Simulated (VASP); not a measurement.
# BeTe (F-43m) in VASP: settings compared, part 2 of 2

VASP 6.6.1.

## Step 4: Band structure, vdW-DF

The input, INCAR:

```
PREC = Accurate ; ENCUT = 520
EDIFF = 1E-6 ; ISMEAR = 0
SIGMA = 0.01 ; LREAL = F
LASPH = T ; NELM = 100
ALGO = Normal ; ISIF = 2
LWAVE = F ; LCHARG = F
GGA = RE ; LUSE_VDW = T
AGGAC = 0.0 ; NBANDS = 30
```

The input, BeTe.cif:

```cif
data_BeTe
_cell_length_a 5.54000000
_cell_length_b 5.54000000
_cell_length_c 5.54000000
_cell_angle_alpha 90.00000000
_cell_angle_beta 90.00000000
_cell_angle_gamma 90.00000000
_space_group_name_H-M_alt 'F-43m'
_space_group_name_Hall 'F -4 2 3'
_space_group_IT_number 216
loop_
_space_group_symop_operation_xyz
'x,y,z'
'y,-x,-z'
'-x,-y,z'
'-y,x,-z'
'x,-y,-z'
'y,x,z'
'-x,y,-z'
'-y,-x,z'
'z,x,y'
'-z,y,-x'
'z,-x,-y'
'-z,-y,x'
'-z,x,-y'
'z,y,x'
'-z,-x,y'
'z,-y,-x'
'y,z,x'
'-x,-z,y'
'-y,z,-x'
'x,-z,-y'
'-y,-z,x'
'x,z,y'
'y,-z,-x'
'-x,z,-y'
'x,y+1/2,z+1/2'
'y,-x+1/2,-z+1/2'
'-x,-y+1/2,z+1/2'
'-y,x+1/2,-z+1/2'
'x,-y+1/2,-z+1/2'
'y,x+1/2,z+1/2'
'-x,y+1/2,-z+1/2'
'-y,-x+1/2,z+1/2'
'z,x+1/2,y+1/2'
'-z,y+1/2,-x+1/2'
'z,-x+1/2,-y+1/2'
'-z,-y+1/2,x+1/2'
'-z,x+1/2,-y+1/2'
'z,y+1/2,x+1/2'
'-z,-x+1/2,y+1/2'
'z,-y+1/2,-x+1/2'
'y,z+1/2,x+1/2'
'-x,-z+1/2,y+1/2'
'-y,z+1/2,-x+1/2'
'x,-z+1/2,-y+1/2'
'-y,-z+1/2,x+1/2'
'x,z+1/2,y+1/2'
'y,-z+1/2,-x+1/2'
'-x,z+1/2,-y+1/2'
'x+1/2,y,z+1/2'
'y+1/2,-x,-z+1/2'
'-x+1/2,-y,z+1/2'
'-y+1/2,x,-z+1/2'
'x+1/2,-y,-z+1/2'
'y+1/2,x,z+1/2'
'-x+1/2,y,-z+1/2'
'-y+1/2,-x,z+1/2'
'z+1/2,x,y+1/2'
'-z+1/2,y,-x+1/2'
'z+1/2,-x,-y+1/2'
'-z+1/2,-y,x+1/2'
'-z+1/2,x,-y+1/2'
'z+1/2,y,x+1/2'
'-z+1/2,-x,y+1/2'
'z+1/2,-y,-x+1/2'
'y+1/2,z,x+1/2'
'-x+1/2,-z,y+1/2'
'-y+1/2,z,-x+1/2'
'x+1/2,-z,-y+1/2'
'-y+1/2,-z,x+1/2'
'x+1/2,z,y+1/2'
'y+1/2,-z,-x+1/2'
'-x+1/2,z,-y+1/2'
'x+1/2,y+1/2,z'
'y+1/2,-x+1/2,-z'
'-x+1/2,-y+1/2,z'
'-y+1/2,x+1/2,-z'
'x+1/2,-y+1/2,-z'
'y+1/2,x+1/2,z'
'-x+1/2,y+1/2,-z'
'-y+1/2,-x+1/2,z'
'z+1/2,x+1/2,y'
'-z+1/2,y+1/2,-x'
'z+1/2,-x+1/2,-y'
'-z+1/2,-y+1/2,x'
'-z+1/2,x+1/2,-y'
'z+1/2,y+1/2,x'
'-z+1/2,-x+1/2,y'
'z+1/2,-y+1/2,-x'
'y+1/2,z+1/2,x'
'-x+1/2,-z+1/2,y'
'-y+1/2,z+1/2,-x'
'x+1/2,-z+1/2,-y'
'-y+1/2,-z+1/2,x'
'x+1/2,z+1/2,y'
'y+1/2,-z+1/2,-x'
'-x+1/2,z+1/2,-y'
loop_
_atom_site_label
_atom_site_type_symbol
_atom_site_symmetry_multiplicity
_atom_site_Wyckoff_symbol
_atom_site_fract_x
_atom_site_fract_y
_atom_site_fract_z
_atom_site_occupancy
Te1 Te 4 c 0.2500000000 0.2500000000 0.2500000000 1
Be1 Be 4 a 0.0000000000 0.0000000000 0.0000000000 1
```

The input, KPOINTS:

```
regular mesh
0
Gamma
  5 5 5
```

The input, POSCAR:

```
Te Be
 1.0000000000000000
     5.5400000000000000    0.0000000000000000    0.0000000000000000
     0.0000000000000000    5.5400000000000000    0.0000000000000000
     0.0000000000000000    0.0000000000000000    5.5400000000000000
 Te  Be 
   4   4
Cartesian
  1.3850000000000000  1.3850000000000000  1.3850000000000000
  1.3850000000000000  4.1550000000000002  4.1550000000000002
  4.1550000000000002  4.1550000000000002  1.3850000000000000
  4.1550000000000002  1.3850000000000000  4.1550000000000002
  0.0000000000000000  0.0000000000000000  0.0000000000000000
  0.0000000000000000  2.7700000000000000  2.7700000000000000
  2.7700000000000000  0.0000000000000000  2.7700000000000000
  2.7700000000000000  2.7700000000000000  0.0000000000000000
```

The input, KPOINTS_OPT:

```
path GXMGRX,MR
10
line-mode
reciprocal
 0.0000000000  0.0000000000  0.0000000000  G
 0.0000000000  0.5000000000  0.0000000000  X

 0.0000000000  0.5000000000  0.0000000000  X
 0.5000000000  0.5000000000  0.0000000000  M

 0.5000000000  0.5000000000  0.0000000000  M
 0.0000000000  0.0000000000  0.0000000000  G

 0.0000000000  0.0000000000  0.0000000000  G
 0.5000000000  0.5000000000  0.5000000000  R

 0.5000000000  0.5000000000  0.5000000000  R
 0.0000000000  0.5000000000  0.0000000000  X

 0.5000000000  0.5000000000  0.0000000000  M
 0.5000000000  0.5000000000  0.5000000000  R
```

Potentials or basis: VASP PAW PBE potentials, release 64 (Te, Be_sv).

Started as:

```sh
$ ase convert -i cif -o vasp BeTe.cif POSCAR
$ cat potpaw_PBE.64/Te/POTCAR potpaw_PBE.64/Be_sv/POTCAR > POTCAR
$ mpirun -np 1 vasp_std > vasp.out
```

It took 3.4 min on 1 thread of AMD EPYC 9R14 (Zen 4), shared host; peak memory 0.62 GiB.

Results (log left out):

```
Free energy             : -15.2032 eV
Pressure                : 6.8 GPa
Band gap on the k mesh  : 2.09 eV
Band gap along the path : 2.09 eV
```

Levels at the corners of the path, in eV from the valence-band top:
| point | band 18 | band 19 | band 20 | band 21 | band 22 | band 23 |
| --- | --- | --- | --- | --- | --- | --- |
| Γ | 0.00 | 0.00 | 0.00 | 2.09 | 2.09 | 2.09 |
| X | -1.78 | -1.78 | -1.78 | 2.69 | 2.69 | 4.60 |
| X | -1.78 | -1.78 | -1.78 | 2.69 | 2.69 | 4.60 |
| M | -1.28 | -1.28 | -1.28 | 3.91 | 3.91 | 3.91 |
| M | -1.28 | -1.28 | -1.28 | 3.91 | 3.91 | 3.91 |
| Γ | 0.00 | 0.00 | 0.00 | 2.09 | 2.09 | 2.09 |
| Γ | 0.00 | 0.00 | 0.00 | 2.09 | 2.09 | 2.09 |
| R | -1.20 | -1.20 | -1.20 | 3.35 | 3.35 | 3.35 |
| R | -1.20 | -1.20 | -1.20 | 3.35 | 3.35 | 3.35 |
| X | -1.78 | -1.78 | -1.78 | 2.69 | 2.69 | 4.60 |
| M | -1.28 | -1.28 | -1.28 | 3.91 | 3.91 | 3.91 |
| R | -1.20 | -1.20 | -1.20 | 3.35 | 3.35 | 3.35 |

Caveat: the PAW data sets were made with another functional, which shifts forces and pressure a little; spin-orbit coupling is left out, which moves the levels of the heavy elements.

## Step 5: Band structure, HSE06

The input, POSCAR:

```
BeTe
1.0
    0.0000000000      2.7700000000      2.7700000000
    2.7700000000      0.0000000000      2.7700000000
    2.7700000000      2.7700000000      0.0000000000
Te Be
1 1
Direct
    0.7500000000      0.7500000000      0.7500000000
    0.0000000000      0.0000000000      0.0000000000
```

The input, INCAR.step1:

```
PREC     = Accurate       # precision mode
ENCUT    = 520            # plane-wave cutoff, eV
EDIFF    = 1E-5           # SCF threshold, eV
ISMEAR   = 0              # smearing method
SIGMA    = 0.02           # smearing width, eV
LREAL    = F              # projectors in reciprocal space
LASPH    = T              # aspherical terms in the spheres
NELM     = 100            # most SCF steps
ALGO     = Normal         # electronic algorithm
ISIF     = 2              # what is computed and relaxed
LWAVE    = T              # write WAVECAR
LCHARG   = F              # write CHGCAR
NBANDS   = 11             # bands
GGA      = PE             # functional
KPAR     = 4
```

The input, INCAR.step2:

```
PREC     = Accurate       # precision mode
ENCUT    = 520            # plane-wave cutoff, eV
EDIFF    = 1E-6           # SCF threshold, eV
ISMEAR   = 0              # smearing method
SIGMA    = 0.02           # smearing width, eV
LREAL    = F              # projectors in reciprocal space
LASPH    = T              # aspherical terms in the spheres
NELM     = 100            # most SCF steps
ALGO     = Normal         # electronic algorithm
ISIF     = 2              # what is computed and relaxed
LWAVE    = F              # write WAVECAR
LCHARG   = F              # write CHGCAR
GGA      = PE             # functional
LHFCALC  = T              # exact exchange
HFSCREEN = 0.2            # screening, 1/A
PRECFOCK = Fast         
NBANDS   = 11             # bands
ISTART   = 1            
KPAR     = 4
```

The input, KPOINTS:

```
regular mesh
0
Gamma
  6 6 6
```

The input, KPOINTS_OPT:

```
path GXWKGLUWLK,UX
12
line-mode
reciprocal
 0.0000000000  0.0000000000  0.0000000000  G
 0.5000000000  0.0000000000  0.5000000000  X

 0.5000000000  0.0000000000  0.5000000000  X
 0.5000000000  0.2500000000  0.7500000000  W

 0.5000000000  0.2500000000  0.7500000000  W
 0.3750000000  0.3750000000  0.7500000000  K

 0.3750000000  0.3750000000  0.7500000000  K
 0.0000000000  0.0000000000  0.0000000000  G

 0.0000000000  0.0000000000  0.0000000000  G
 0.5000000000  0.5000000000  0.5000000000  L

 0.5000000000  0.5000000000  0.5000000000  L
 0.6250000000  0.2500000000  0.6250000000  U

 0.6250000000  0.2500000000  0.6250000000  U
 0.5000000000  0.2500000000  0.7500000000  W

 0.5000000000  0.2500000000  0.7500000000  W
 0.5000000000  0.5000000000  0.5000000000  L

 0.5000000000  0.5000000000  0.5000000000  L
 0.3750000000  0.3750000000  0.7500000000  K

 0.6250000000  0.2500000000  0.6250000000  U
 0.5000000000  0.0000000000  0.5000000000  X
```

Potentials or basis: VASP PAW PBE potentials, release 64 (Te, Be).

Started as:

```sh
$ cat potpaw_PBE.64/Te/POTCAR potpaw_PBE.64/Be/POTCAR > POTCAR
$ cp INCAR.step1 INCAR
$ mpirun -np 4 vasp_std > vasp.out
$ cp INCAR.step2 INCAR
$ mpirun -np 4 vasp_std > vasp.out
```

OUTCAR:

```text
PREC = Accurate
   ENCUT = 520
   EDIFF = 1E-6
   ISMEAR = 0
   LREAL = F
   LASPH = T
   NELM = 100
   ISIF = 2
   GGA = PE
   LHFCALC = T
   HFSCREEN = 0.2
   PRECFOCK = Fast
   ISTART = 1

 ion  position               nearest neighbor table
   1  0.750  0.750  0.750-   2 2.40   2 2.40   2 2.40   2 2.40
   2  0.000  0.000  0.000-   1 2.40   1 2.40   1 2.40   1 2.40

  LATTYP: Found a face centered cubic cell.
 ALAT       =     5.5400000000

  Lattice vectors:

 A1 = (   0.0000000000,   2.7700000000,   2.7700000000)
 A2 = (   2.7700000000,   0.0000000000,   2.7700000000)
 A3 = (   2.7700000000,   2.7700000000,   0.0000000000)

Analysis of symmetry for initial positions (statically):
=====================================================================
 Subroutine PRICEL returns:
 Original cell was already a primitive cell.

 Routine SETGRP: Setting up the symmetry group for a
 face centered cubic supercell.

 Subroutine GETGRP returns: Found 24 space group operations
 (whereof 24 operations were pure point group operations)
 out of a pool of 48 trial point group operations.
[... 172 lines left out ...]
  band No.  band energies     occupation
      1      -8.6429      2.00000
      2       5.1802      2.00000
      3       5.1802      2.00000
      4       5.1802      2.00000
      5       9.6204      0.00000
      6       9.6204      0.00000
      7       9.6204      0.00000
      8      10.1627      0.00000
      9      14.6558      0.00000
     10      16.5998      0.00000
     11      16.5998      0.00000
[... 197 lines left out ...]
 k-point    16 :      -0.3333    0.5000    0.1667
  band No.  band energies     occupation
      1      -6.3365      2.00000
      2      -0.3865      2.00000
      3       1.2334      2.00000
      4       1.5912      2.00000
      5       9.6506      0.00000
      6      10.2880      0.00000
      7      13.7838      0.00000
      8      14.1293      0.00000
      9      17.6918      0.00000
     10      18.6910      0.00000
     11      19.5685      0.00000

------------------------ aborting loop because EDIFF is reached ----------------------------------------

  FORCE on cell =-STRESS in cart. coord.  units (eV):
  Direction    XX          YY          ZZ          XY          YZ          ZX
  --------------------------------------------------------------------------------------
  -------------------------------------------------------------------------------------
  Total        0.8324284      0.8324284      0.8324284      0.0000000      0.0000000     -0.0000000
  in kB       31.3753196     31.3753196     31.3753196      0.0000000      0.0000000     -0.0000000
  external PRESSURE =      31.3753196 kB  Pullay stress =       0.0000000 kB

 VOLUME and BASIS-vectors are now :
 -----------------------------------------------------------------------------
  energy-cutoff  :      520.00
  volume of cell :       42.51
      direct lattice vectors                 reciprocal lattice vectors
     0.000000000  2.770000000  2.770000000    -0.180505415  0.180505415  0.180505415
     2.770000000  0.000000000  2.770000000     0.180505415 -0.180505415  0.180505415
     2.770000000  2.770000000  0.000000000     0.180505415  0.180505415 -0.180505415

 POSITION                                       TOTAL-FORCE (eV/Angst)
 -----------------------------------------------------------------------------------
      4.15500      4.15500      4.15500         0.000000      0.000000     -0.000000
      0.00000      0.00000      0.00000        -0.000000     -0.000000      0.000000
 -----------------------------------------------------------------------------------
    total drift:                                0.000000     -0.000000     -0.000000

  FREE ENERGIE OF THE ION-ELECTRON SYSTEM (eV)
  ---------------------------------------------------
  free  energy   TOTEN  =        -8.7531652773 eV

  energy  without entropy=       -8.7531652773  energy(sigma->0) =       -8.75316528
```

OSZICAR.step1:

```text
N       E                     dE             d eps       ncg     rms          rms(c)
DAV:   1     0.170119605709E+02    0.17012E+02   -0.30678E+03   352   0.565E+02
DAV:   2    -0.674821591113E+01   -0.23760E+02   -0.22588E+02   462   0.904E+01
DAV:   3    -0.774214386247E+01   -0.99393E+00   -0.99203E+00   455   0.193E+01
DAV:   4    -0.775356049096E+01   -0.11417E-01   -0.11415E-01   414   0.239E+00
DAV:   5    -0.775379001105E+01   -0.22952E-03   -0.22951E-03   456   0.335E-01    0.444E+00
DAV:   6    -0.761673031226E+01    0.13706E+00   -0.16804E-01   406   0.170E+00    0.265E+00
DAV:   7    -0.757754174276E+01    0.39189E-01   -0.12528E-01   429   0.156E+00    0.565E-01
DAV:   8    -0.757806992953E+01   -0.52819E-03   -0.72938E-03   397   0.502E-01    0.881E-02
DAV:   9    -0.757832547623E+01   -0.25555E-03   -0.37763E-04   420   0.115E-01    0.355E-02
DAV:  10    -0.757838991816E+01   -0.64442E-04   -0.82838E-05   384   0.474E-02    0.170E-02
DAV:  11    -0.757839123266E+01   -0.13145E-05   -0.23786E-06   297   0.918E-03
   1 F= -.75783912E+01 E0= -.75783912E+01  d E =-.201864E-15
```

Wall time 7.9 min (4 MPI ranks of Intel Xeon Platinum 8488C (Sapphire Rapids), shared host); peak memory 0.35 GiB.

Results:

```yaml
Free_energy: -8.7532 eV
Pressure: 3.1 GPa
Band_gap_on_the_k_mesh: 2.52 eV, indirect (least direct gap 4.44 eV)
Band_gap_along_the_path: 2.52 eV, indirect (least direct gap 4.44 eV)
```

Levels at the corners of the path, in eV from the valence-band top:
```tsv
point	band 2	band 3	band 4	band 5	band 6	band 7
Γ	0.00	0.00	0.00	4.44	4.44	4.44
X	-5.96	-3.09	-3.09	2.52	3.32	11.43
X	-5.96	-3.09	-3.09	2.52	3.32	11.43
W	-5.33	-4.31	-3.73	6.13	6.44	6.68
W	-5.33	-4.31	-3.73	6.13	6.44	6.68
K	-5.54	-4.52	-2.61	3.35	6.22	9.28
K	-5.54	-4.52	-2.61	3.35	6.22	9.28
Γ	0.00	0.00	0.00	4.44	4.44	4.44
Γ	0.00	0.00	0.00	4.44	4.44	4.44
L	-6.47	-1.32	-1.32	3.98	5.46	5.46
L	-6.47	-1.32	-1.32	3.98	5.46	5.46
U	-5.54	-4.52	-2.61	3.35	6.22	9.28
U	-5.54	-4.52	-2.61	3.35	6.22	9.28
W	-5.33	-4.31	-3.73	6.13	6.44	6.68
W	-5.33	-4.31	-3.73	6.13	6.44	6.68
L	-6.47	-1.32	-1.32	3.98	5.46	5.46
L	-6.47	-1.32	-1.32	3.98	5.46	5.46
K	-5.54	-4.52	-2.61	3.35	6.22	9.28
U	-5.54	-4.52	-2.61	3.35	6.22	9.28
X	-5.96	-3.09	-3.09	2.52	3.32	11.43
```

Caveat: the PAW data sets were made with another functional, which shifts forces and pressure a little; spin-orbit coupling is left out, which moves the levels of the heavy elements.

## Step 6: Band structure, HSE03

POSCAR is that of step 5.

INCAR.step1 is that of step 5.

Changes to INCAR.step2 since step 5:

```diff
@@ -14,3 +14,3 @@
 LHFCALC  = T              # exact exchange
-HFSCREEN = 0.2            # screening, 1/A
+HFSCREEN = 0.3            # screening, 1/A
 PRECFOCK = Fast
```

KPOINTS is that of step 5.

KPOINTS_OPT is that of step 5.

Potentials or basis: VASP PAW PBE potentials, release 64 (Te, Be).

Started as:

```sh
$ cat potpaw_PBE.64/Te/POTCAR potpaw_PBE.64/Be/POTCAR > POTCAR
$ cp INCAR.step1 INCAR
$ mpirun -np 4 vasp_std > vasp.out
$ cp INCAR.step2 INCAR
$ mpirun -np 4 vasp_std > vasp.out
```

Wall time 8.3 min (4 MPI ranks of Intel Xeon Platinum 8488C (Sapphire Rapids), shared host); peak memory 0.35 GiB.

Results (log left out):

| Property | Result |
| --- | --- |
| Free energy | -8.5169 eV |
| Pressure | 3.3 GPa |
| Band gap on the k mesh | 2.34 eV, indirect (least direct gap 4.24 eV) |
| Band gap along the path | 2.34 eV, indirect (least direct gap 4.24 eV) |

Levels at the corners of the path, in eV from the valence-band top:
```
point  band 1  band 2  band 3  band 4  band 5  band 6  band 7  band 8
    Γ  -13.71    0.00    0.00    0.00    4.24    4.24    4.24    4.78
    X  -11.45   -5.87   -3.04   -3.04    2.34    3.12   11.16   11.16
    X  -11.45   -5.87   -3.04   -3.04    2.34    3.12   11.16   11.16
    W  -11.40   -5.24   -4.24   -3.67    5.93    6.22    6.45    7.19
    W  -11.40   -5.24   -4.24   -3.67    5.93    6.22    6.45    7.19
    K  -11.48   -5.45   -4.45   -2.56    3.16    6.00    9.03    9.41
    K  -11.48   -5.45   -4.45   -2.56    3.16    6.00    9.03    9.41
    Γ  -13.71    0.00    0.00    0.00    4.24    4.24    4.24    4.78
    Γ  -13.71    0.00    0.00    0.00    4.24    4.24    4.24    4.78
    L  -12.06   -6.36   -1.30   -1.30    3.78    5.25    5.25    8.61
    L  -12.06   -6.36   -1.30   -1.30    3.78    5.25    5.25    8.61
    U  -11.48   -5.45   -4.45   -2.56    3.16    6.00    9.03    9.41
    U  -11.48   -5.45   -4.45   -2.56    3.16    6.00    9.03    9.41
    W  -11.40   -5.24   -4.24   -3.67    5.93    6.22    6.45    7.19
    W  -11.40   -5.24   -4.24   -3.67    5.93    6.22    6.45    7.19
    L  -12.06   -6.36   -1.30   -1.30    3.78    5.25    5.25    8.61
    L  -12.06   -6.36   -1.30   -1.30    3.78    5.25    5.25    8.61
    K  -11.48   -5.45   -4.45   -2.56    3.16    6.00    9.03    9.41
    U  -11.48   -5.45   -4.45   -2.56    3.16    6.00    9.03    9.41
    X  -11.45   -5.87   -3.04   -3.04    2.34    3.12   11.16   11.16
```

Caveat: the PAW data sets were made with another functional, which shifts forces and pressure a little; spin-orbit coupling is left out, which moves the levels of the heavy elements.

## Step 7: The runs side by side

```csv
task,level,potentials or basis,cell,k mesh,smearing,monkhorst-Pack mesh,k mesh for the DOS,occupations for the DOS,ladder,grid for exact exchange (PRECFOCK),other keys,gap on the mesh (eV),pressure (GPa)
band structure,PBEsol+rVV10,"VASP PAW PBE potentials, release 64 (Te, Be)",as given,5 × 5 × 5,tetrahedron,yes,-,-,-,-,shifted = yes; AMIX = 0.2; BMIX = 0.0001; AMIX_MAG = 0.8; …,-,2.3
density of states,BEEF-vdW,"VASP PAW PBE potentials, release 64 (Te, Be)","atoms moved at random, drawn with an rms of 0.05 Å",8 × 8 × 8,gaussian 0.05 eV,-,12 × 12 × 12,tetrahedron,-,-,-,-,-
band structure,vdW-DF,"VASP PAW PBE potentials, release 64 (Te, Be_sv)",as given,5 × 5 × 5,gaussian 0.01 eV,-,-,-,-,-,-,2.09,6.8
band structure,HSE06,"VASP PAW PBE potentials, release 64 (Te, Be)",as given,6 × 6 × 6,gaussian 0.02 eV,-,-,-,gaps,Fast,-,2.52,3.1
band structure,HSE03,"VASP PAW PBE potentials, release 64 (Te, Be)",as given,6 × 6 × 6,gaussian 0.02 eV,-,-,-,gaps,Fast,-,2.34,3.3
```

Alike in all rows: no spin polarisation; cutoff (eV) 520.

Caveats: the PAW data sets were made with another functional, which shifts forces and pressure a little; spin-orbit coupling is left out, which moves the levels of the heavy elements (some runs).

Absolute energies hang on the potentials; compare differences alone.
